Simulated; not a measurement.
**W₃N₄: strain energy, fitted**

W₃N₄, Pm-3m, a = 4.216 Å. The structure is a COD entry; whether it is the stable form wasn't checked. The program: PBE, PAW, 420 eV, Γ-centred 8×8×8 mesh on 7 atoms, Gaussian smearing 0.10 eV; no spin polarisation. Series: equal strain along all axes, cell held, atoms fixed by symmetry; x is the strain in per cent. y is the free energy over the unstrained cell, V0 = 10.706 Å³/atom.

```
x (%) y (meV/atom)
 -2.0             ?
 -1.0         10.75
  0.0          0.00
  1.0         10.05
  2.0         38.78
```

Q: Fit y = c2 x² + c3 x³ to the other rows, turn c2 into a modulus, and predict the missing energy.

A: Least squares on the rows shown. y = 10.399 x² − 0.35195 x³. In eV per unit strain² c2 is 104.0; the stiffness is B for this strain (E = 9/2 B V0 ε², shape held): 2 × 104.0 × 160.2 / (9 × 10.706) = 346 GPa. At x = -2.0 the fit asked for gives 44.41 meV/atom. The run gave 44.61 meV/atom, so the fit is 0.20 meV/atom too low, 0.45 % of the span of the series, against an rms of 0.002 meV/atom on the fitted rows. The row lies outside the fitted range. With a term in x⁴ added, a fit to the same known rows (none to spare) predicts 44.38 meV/atom, no real gain.

Spin–orbit coupling is left out, which can shift energies with elements as heavy as these.

Cost: 5 runs of about 0.56 core-minutes in all, on Intel Xeon Platinum 8259CL (Skylake/Cascade Lake) (shared hosts).